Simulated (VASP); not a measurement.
The system is NdAs.

```
Nd As
1.0
     0.00000    2.97900    2.97900
     2.97900    0.00000    2.97900
     2.97900    2.97900    0.00000
Nd As
1 1
Cartesian
  0.0000 0.0000 0.0000
  2.9790 2.9790 2.9790
```

```yaml
Program: VASP 6.6.1
Task: single point
Functional: PBE
Potentials_or_basis: VASP PAW PBE potentials, release 64 (Nd, As)
Cutoff: 520 eV
k_mesh: 8 × 8 × 8
Occupations: fermi-dirac, width 0.05 eV
Spin: collinear spin, ferromagnetic start
Starting_moments: "[3.0, 0.0] μB"
```

On this cell: pressure 2.8 GPa; largest force zero by symmetry; net moment 3.01 μB per cell; site moments Nd +2.88; As -0.08 μB; band gap on the k mesh none (metal or under the smearing width).

The same run follows on a disturbed copy (atoms moved at random, drawn with an rms of 0.05 Å):

```
CELL_PARAMETERS angstrom
0.00000 2.97900 2.97900
2.97900 0.00000 2.97900
2.97900 2.97900 0.00000
ATOMIC_POSITIONS crystal
Nd 0.00513 0.00414 0.99636
As 0.50752 0.50257 0.49783
```

What changes?

The energy (extrapolated to zero smearing) moves by +0.2 meV/atom; pressure 2.8 GPa; largest force 0.045 eV/Å; net moment 3.01 μB per cell; site moments Nd +2.88; As -0.08 μB; band gap on the k mesh none (metal or under the smearing width).

Forces in eV/Å, atoms in the order of the input:
```
Nd  -0.001  0.044  0.009
As   0.001 -0.044 -0.009
```

Caveats: the magnetic or orbital state may not be the lowest; spin-orbit coupling is left out, which moves the levels of the heavy elements; without U or exact exchange the f levels are misplaced, which can close gaps and shift moments and volumes.

Time and hardware: of two timed runs behind this (PBE single point; inputs of 2 atoms), the shorter took 78 s of wall time and the longer 8.2 min, on one MPI rank of Intel Xeon Platinum 8559C (Emerald Rapids). Launch command: `mpirun -np 1 vasp_std > vasp.out`. The hosts were shared, so the times are rough.
